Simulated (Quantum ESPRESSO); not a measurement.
# CuTe (Pmmn) in Quantum ESPRESSO: single point with PBEsol

Aim: the single point of CuTe with PBEsol.

Program: Quantum ESPRESSO 7.5. These are calculated values, not measurements. Logs are shortened: lines on timing, memory, paths and dates and some standing lists are left out, and cuts for length are marked.

### 1 The undisturbed crystal

It takes space group Pmmn (No. 59, orthorhombic). Conventional cell: a = 3.155 Å, b = 4.092 Å, c = 6.956 Å, α = 90.00°, β = 90.00°, γ = 90.00°. Te (site symmetry mm2) is surrounded by 4 Cu at 2.60 to 2.76 Å. Cu (site symmetry mm2) is surrounded by 4 Te at 2.60 to 2.76 Å and 4 Cu at 2.67 Å.

### 2 Single point, PBEsol (atoms moved at random, drawn with an rms of 0.05 Å)

The input, pw.in:

```
&CONTROL
  calculation = 'scf'
  prefix = 'pwscf'
  outdir = './tmp'
  pseudo_dir = './pseudo'
  tprnfor = .true.
  tstress = .true.
  disk_io = 'nowf'
/
&SYSTEM
  ibrav = 0
  nat = 4
  ntyp = 2
  ecutwfc = 56
  ecutrho = 448
  nbnd = 34
  occupations = 'smearing'
  smearing = 'fd'
  degauss = 0.00367493
/
&ELECTRONS
  conv_thr = 8d-10
  electron_maxstep = 120
  mixing_beta = 0.5
/
ATOMIC_SPECIES
Te   127.6000 te_pbesol_v1.uspp.F.UPF
Cu    63.5460 cu_pbesol_v1.2.uspp.F.UPF
CELL_PARAMETERS angstrom
   3.1550000000    0.0000000000    0.0000000000
   0.0000000000    4.0920000000    0.0000000000
   0.0000000000    0.0000000000    6.9560000000
ATOMIC_POSITIONS crystal
Te     0.4987020000    0.5040930000    0.7800640000
Te    -0.0157250000   -0.0097370000    0.2275900000
Cu     0.5033850000   -0.0096930000    0.5441570000
Cu    -0.0071260000    0.5100610000    0.4559250000
K_POINTS automatic
8 7 4 0 0 0
```

Potentials or basis: GBRV 1.5 PBEsol.

Command:

```sh
OMP_NUM_THREADS=1 mpirun -n 2 pw.x -nk 2 -in pw.in > pw.out
```

pw.out:

```text
This program is part of the open-source Quantum ESPRESSO suite
     for quantum simulation of materials; please cite
         "P. Giannozzi et al., J. Phys.:Condens. Matter 21 395502 (2009);
         "P. Giannozzi et al., J. Phys.:Condens. Matter 29 465901 (2017);
         "P. Giannozzi et al., J. Chem. Phys. 152 154105 (2020);
     in publications or presentations arising from this work. More details at

     K-points division:     npool     =       2
     Subspace diagonalization in iterative solution of the eigenvalue problem:
     a serial algorithm will be used

     G-vector sticks info
     --------------------
     sticks:   dense  smooth     PW     G-vecs:    dense   smooth      PW
     Sum        1637     833    243                97049    34307    5569

     Using Slab Decomposition

     bravais-lattice index     =            0
     lattice parameter (alat)  =       5.9621  a.u.
     unit-cell volume          =     606.0259 (a.u.)^3
     number of atoms/cell      =            4
     number of atomic types    =            2
     number of electrons       =        50.00
     number of Kohn-Sham states=           34
     kinetic-energy cutoff     =      56.0000  Ry
     charge density cutoff     =     448.0000  Ry
     scf convergence threshold =      8.0E-10
     mixing beta               =       0.5000
     number of iterations used =            8  plain     mixing
     Exchange-correlation= SLA  PW   PSX  PSC
                           (   1   4  10   8   0   0   0)

     celldm(1)=   5.962086  celldm(2)=   0.000000  celldm(3)=   0.000000
     celldm(4)=   0.000000  celldm(5)=   0.000000  celldm(6)=   0.000000

     crystal axes: (cart. coord. in units of alat)
               a(1) = (   1.000000   0.000000   0.000000 )
               a(2) = (   0.000000   1.296989   0.000000 )
               a(3) = (   0.000000   0.000000   2.204754 )

     reciprocal axes: (cart. coord. in units 2 pi/alat)
               b(1) = (  1.000000  0.000000  0.000000 )
               b(2) = (  0.000000  0.771017  0.000000 )
               b(3) = (  0.000000  0.000000  0.453565 )

     PseudoPot. # 1 for Te read from file:
     te_pbesol_v1.uspp.F.UPF
     Pseudo is Ultrasoft + core correction, Zval =  6.0
     Generated by new atomic code, or converted to UPF format
     Using radial grid of  891 points,  5 beta functions with:
                l(1) =   0
                l(2) =   0
                l(3) =   1
                l(4) =   1
                l(5) =   2
     Q(r) pseudized with  6 coefficients,  rinner =    1.800   1.800   1.800
                                                       1.800   1.800

     PseudoPot. # 2 for Cu read from file:
     cu_pbesol_v1.2.uspp.F.UPF
     Pseudo is Ultrasoft + core correction, Zval = 19.0
     Generated by new atomic code, or converted to UPF format
     Using radial grid of  867 points,  6 beta functions with:
                l(1) =   0
                l(2) =   0
                l(3) =   1
                l(4) =   1
                l(5) =   2
                l(6) =   2
     Q(r) pseudized with  8 coefficients,  rinner =    1.150   1.150   1.150
                                                       1.150   1.150

     atomic species   valence    mass     pseudopotential
     Te                6.00   127.60000     Te( 1.00)
     Cu               19.00    63.54600     Cu( 1.00)

     No symmetry found

   Cartesian axes

     site n.     atom                  positions (alat units)
         1        Te     tau(   1) = (   0.4987020   0.6538030   1.7198495  )
         2        Te     tau(   2) = (  -0.0157250  -0.0126288   0.5017800  )
         3        Cu     tau(   3) = (   0.5033850  -0.0125717   1.1997325  )
         4        Cu     tau(   4) = (  -0.0071260   0.6615435   1.0052026  )

     number of k points=   114  Fermi-Dirac smearing, width (Ry)=  0.0037

     Number of k-points >= 100: set verbosity='high' to print them.

     Dense  grid:    97049 G-vectors     FFT dimensions: (  45,  54,  90)

     Smooth grid:    34307 G-vectors     FFT dimensions: (  30,  40,  64)

     Initial potential from superposition of free atoms

     starting charge      47.9996, renormalised to      50.0000
     Starting wfcs are   34 randomized atomic wfcs

     Self-consistent Calculation

     iteration #  1     ecut=    56.00 Ry     beta= 0.50
     Davidson diagonalization with overlap
     ethr =  1.00E-02,  avg # of iterations =  5.8

     total energy              =    -857.85681561 Ry
     estimated scf accuracy    <       3.99082003 Ry

     iteration #  2     ecut=    56.00 Ry     beta= 0.50
     Davidson diagonalization with overlap
     ethr =  7.98E-03,  avg # of iterations =  3.0

     total energy              =    -859.08170932 Ry
     estimated scf accuracy    <       7.27741734 Ry

     iteration #  3     ecut=    56.00 Ry     beta= 0.50
     Davidson diagonalization with overlap
     ethr =  7.98E-03,  avg # of iterations =  2.1

     total energy              =    -859.84472727 Ry
     estimated scf accuracy    <       0.36379757 Ry

     iteration #  4     ecut=    56.00 Ry     beta= 0.50
     Davidson diagonalization with overlap
     ethr =  7.28E-04,  avg # of iterations =  2.4

     total energy              =    -859.88669606 Ry
     estimated scf accuracy    <       0.04598286 Ry

     iteration #  5     ecut=    56.00 Ry     beta= 0.50
     Davidson diagonalization with overlap
     ethr =  9.20E-05,  avg # of iterations =  4.9

     total energy              =    -859.88767759 Ry
     estimated scf accuracy    <       0.08873115 Ry

     iteration #  6     ecut=    56.00 Ry     beta= 0.50
     Davidson diagonalization with overlap
     ethr =  9.20E-05,  avg # of iterations =  2.1

     total energy              =    -859.90685865 Ry
     estimated scf accuracy    <       0.00879780 Ry

     iteration #  7     ecut=    56.00 Ry     beta= 0.50
     Davidson diagonalization with overlap
     ethr =  1.76E-05,  avg # of iterations =  2.7

     total energy              =    -859.90494246 Ry
     estimated scf accuracy    <       0.01319702 Ry

     iteration #  8     ecut=    56.00 Ry     beta= 0.50
     Davidson diagonalization with overlap
     ethr =  1.76E-05,  avg # of iterations =  1.0

     total energy              =    -859.90534539 Ry
     estimated scf accuracy    <       0.00160305 Ry

     iteration #  9     ecut=    56.00 Ry     beta= 0.50
     Davidson diagonalization with overlap
     ethr =  3.21E-06,  avg # of iterations =  4.2

     total energy              =    -859.90547992 Ry
     estimated scf accuracy    <       0.00009795 Ry

     iteration # 10     ecut=    56.00 Ry     beta= 0.50
     Davidson diagonalization with overlap
     ethr =  1.96E-07,  avg # of iterations =  3.1

     total energy              =    -859.90550515 Ry
     estimated scf accuracy    <       0.00000208 Ry

     iteration # 11     ecut=    56.00 Ry     beta= 0.50
     Davidson diagonalization with overlap
     ethr =  4.16E-09,  avg # of iterations =  4.8

     total energy              =    -859.90550472 Ry
     estimated scf accuracy    <       0.00001450 Ry

     iteration # 12     ecut=    56.00 Ry     beta= 0.50
     Davidson diagonalization with overlap
     ethr =  4.16E-09,  avg # of iterations =  3.1

     total energy              =    -859.90550640 Ry
     estimated scf accuracy    <       0.00000003 Ry

     iteration # 13     ecut=    56.00 Ry     beta= 0.50
     Davidson diagonalization with overlap
     ethr =  6.72E-11,  avg # of iterations =  4.8

     total energy              =    -859.90550643 Ry
     estimated scf accuracy    <       0.00000009 Ry

     iteration # 14     ecut=    56.00 Ry     beta= 0.50
     Davidson diagonalization with overlap
     ethr =  6.72E-11,  avg # of iterations =  2.0

     total energy              =    -859.90550644 Ry
     estimated scf accuracy    <          4.8E-09 Ry

     iteration # 15     ecut=    56.00 Ry     beta= 0.50
     Davidson diagonalization with overlap
     ethr =  9.51E-12,  avg # of iterations =  3.0

     total energy              =    -859.90550644 Ry
     estimated scf accuracy    <          9.9E-10 Ry

     iteration # 16     ecut=    56.00 Ry     beta= 0.50
     Davidson diagonalization with overlap
     ethr =  1.98E-12,  avg # of iterations =  2.0

     End of self-consistent calculation

     Number of k-points >= 100: set verbosity='high' to print the bands.

     the Fermi energy is     8.6572 ev

!    total energy              =    -859.90550644 Ry
     estimated scf accuracy    <          3.8E-11 Ry
     smearing contrib. (-TS)   =      -0.00083234 Ry
     internal energy E=F+TS    =    -859.90467410 Ry

     The total energy is F=E-TS. E is the sum of the following terms:
     one-electron contribution =   -1028.92368789 Ry
     hartree contribution      =     533.68040044 Ry
     xc contribution           =    -105.55645701 Ry
     ewald contribution        =    -259.10492964 Ry

     convergence has been achieved in  16 iterations

     Forces acting on atoms (cartesian axes, Ry/au):

     atom    1 type  1   force =    -0.00102839   -0.00878523   -0.00453886
     atom    2 type  1   force =     0.00264767    0.01442808   -0.00715486
     atom    3 type  2   force =    -0.00251963    0.01454482    0.00305769
     atom    4 type  2   force =     0.00090035   -0.02018767    0.00863604

     Total force =     0.032793     Total SCF correction =     0.000007

     Computing stress (Cartesian axis) and pressure

          total   stress  (Ry/bohr**3)                   (kbar)     P=      -14.16
  -0.00015008  -0.00000450  -0.00002345          -22.08       -0.66       -3.45
  -0.00000450  -0.00013033  -0.00009828           -0.66      -19.17      -14.46
  -0.00002345  -0.00009828  -0.00000833           -3.45      -14.46       -1.23

=------------------------------------------------------------------------------=
   JOB DONE.
=------------------------------------------------------------------------------=
```

Run time: 3.5 min. Hardware: 2 MPI ranks of Arm Neoverse V2, shared host; peak memory 0.7 GiB.

What came out:

- Free energy: -11699.6104 eV
- Pressure: -1.4 GPa
- Largest force: 0.565 eV/Å
- Band gap on the k mesh: none (metal or under the smearing width)

Forces on the atoms (eV/Å):
```
Te  -0.026 -0.226 -0.117
Te   0.068  0.371 -0.184
Cu  -0.065  0.374  0.079
Cu   0.023 -0.519  0.222
```

Levels at points of the mesh, in eV from the Fermi level:
| k point | band 21 | band 22 | band 23 | band 24 | band 25 | band 26 | band 27 | band 28 | band 29 | band 30 |
| --- | --- | --- | --- | --- | --- | --- | --- | --- | --- | --- |
| (0.00, 0.00, 0.00) | -2.15 | -1.74 | -0.94 | 0.30 | 1.55 | 1.85 | 2.44 | 3.24 | 3.69 | 5.07 |
| (0.00, 0.00, -0.50) | -2.03 | -1.98 | -1.74 | -0.37 | 2.16 | 2.50 | 2.80 | 2.98 | 4.56 | 5.04 |
| (-0.50, 0.00, 0.00) | -2.27 | -2.25 | -1.31 | -1.27 | 0.47 | 0.57 | 3.21 | 3.41 | 5.07 | 5.13 |
| (-0.50, 0.00, -0.50) | -2.19 | -2.16 | -0.60 | -0.56 | 0.51 | 0.57 | 1.48 | 1.66 | 5.29 | 5.37 |

Spin-orbit coupling is left out, which matters for the levels of Te.
